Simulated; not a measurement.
## Zn2SeS (R3m), work and stress of cleavage

These are results of DFT PBEsol, scalar-relativistic, plane waves, PAW, not measurements. Settings: plane waves to 420 eV, k-mesh 8×8×2 (Γ-centred), Gaussian smearing 0.05 eV. No spin polarisation. Energies are free energies at this smearing, counted from the undisturbed cell; pressure is positive in compression.

The undisturbed cell (relaxed at this level; it needn't be the usual structure):

```
Zn Se S
1.0
    -1.94200   -3.36364    0.00000
     1.94200   -3.36364    0.00000
     0.00000    0.00000   19.05179
Zn Se S
6 3 3
Direct
  0.00000 0.00000 0.77696
  0.33333 0.33333 0.11030
  0.66667 0.66667 0.44363
  0.00000 0.00000 0.26932
  0.33333 0.33333 0.60266
  0.66667 0.66667 0.93599
  0.00000 0.00000 0.39740
  0.33333 0.33333 0.73073
  0.66667 0.66667 0.06407
  0.00000 0.00000 0.89851
  0.33333 0.33333 0.23185
  0.66667 0.66667 0.56518
```

The cut lies on the cell's a–b face, a (0 0 -1) plane (indices in the standard cell, whose axes needn't be the Cartesian ones shown) of area 13.06 Å², between layers 2.44 Å apart. Vector c is lengthened by d along the normal with the atoms' Cartesian places fixed: one unrelaxed cut a cell. The traction is positive where the two halves pull on each other.

| d (Å) | energy (J/m²) | traction (GPa) |
| --- | --- | --- |
| -0.30 | 0.51 | -41.8 |
| -0.15 | 0.10 | -14.9 |
| 0.00 | 0.00 | 0.0 |
| 0.25 | 0.16 | 11.1 |
| 0.50 | 0.49 | 14.3 |
| 0.75 | 0.85 | 14.2 |
| 1.00 | 1.18 | 12.5 |
| 1.50 | 1.70 | 8.3 |
| 2.00 | 2.01 | 4.3 |
| 3.00 | 2.27 | 1.6 |
| 4.50 | 2.40 | 0.4 |
| 6.00 | 2.44 | 0.2 |

Q: What are the work of separation and the cleavage stress, and do they fit the universal binding curve?

A: The energy levels off near W ≈ 2.44 J/m² (the traction is down to 0.2 GPa), the energy of the two unrelaxed faces, 1.22 J/m² each on average. The largest sampled traction is 14.3 GPa at d = 0.50 Å, and a parabola through it and its two neighbours peaks at σ_max ≈ 14.6 GPa, d ≈ 0.62 Å. The curve E = W[1 − (1 + d/ℓ)exp(−d/ℓ)] peaks in traction at d = ℓ with σ_max = W/(eℓ); with 1 J/m² per Å = 10 GPa this W and σ_max give ℓ = 0.61 Å. A parabola through that curve at the same three d peaks at 0.62 Å, against 0.62 Å here, a fair fit. The cut parts unlike faces (Zn and Se); in an ionic crystal that makes them polar, and the energy then depends on the thickness of the slab. The opened faces are metallic here, and spin polarisation, left out, could lower W. Real crystals break at far lower stress, because cracks concentrate it, and on the plane of lowest W, which needn't be this one.

The cut is rigid; relaxing the faces lowers these energies and usually the stresses.

The gap closes along the scan, which can put kinks into the curve.

Cost: 12 runs of about 8.4 core-minutes in all, on AMD EPYC 7B13 (Zen 3) (shared hosts).